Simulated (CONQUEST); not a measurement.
TlCl:

```
Tl Cl
1.0
     4.55313    0.00000    0.00000
     0.00000    4.55313    0.00000
     0.00000    0.00000    6.43910
Tl Cl
2 2
Cartesian
  0.0000 0.0000 0.0000
  2.2766 2.2766 3.2196
  0.0000 0.0000 3.2196
  2.2766 2.2766 0.0000
```

The cell comes from a database or a generator and needn't be the stable form of this composition.

* Program: CONQUEST 1.3
* Task: single point
* Functional: PBE
* Potentials or basis: PseudoDojo NC PBE, DZP, grid cutoff 120 Ha
* k mesh: 6 × 6 × 4
* Occupations: fermi-dirac, width 0.05 eV
* Spin: no spin polarisation

On this cell: pressure 0.8 GPa; largest force zero by symmetry; band gap on the k mesh 2.51 eV.

The same run follows on a disturbed copy (atoms moved at random, drawn with an rms of 0.05 Å):

```
Tl Cl
1.0
     4.55313    0.00000    0.00000
     0.00000    4.55313    0.00000
     0.00000    0.00000    6.43910
Tl Cl
2 2
Direct
  0.49081 0.49547 0.50320
  0.99081 0.99547 0.00320
  0.49900 0.50157 0.00485
  0.99900 0.00158 0.50485
```

Problem. What changes?

Solution. The energy moves by +0.4 meV/atom; pressure 0.8 GPa; largest force 0.036 eV/Å; band gap on the k mesh 2.51 eV.

Forces on the atoms (eV/Å):
```
Tl   0.028  0.018  0.010
Tl   0.028  0.018  0.010
Cl  -0.029 -0.021 -0.007
Cl  -0.029 -0.021 -0.007
```

Caveats: the box holds several primitive cells, so bands are folded and the points are those of the box's own zone; spin-orbit coupling is left out, which as a rule narrows the gap of such compounds by several tenths of an eV; the basis of atomic orbitals isn't converged, which shifts pressures, moduli and gaps.

A k mesh can miss the band edges.

Run times: of two timed runs behind this (PBE single point), the shorter took 39 s of wall time and the longer 41 s, on one thread of Intel Xeon Platinum 8488C (Sapphire Rapids). Launch command: `OMP_NUM_THREADS=1 Conquest`. The hosts were shared with other jobs, which can slow a run.
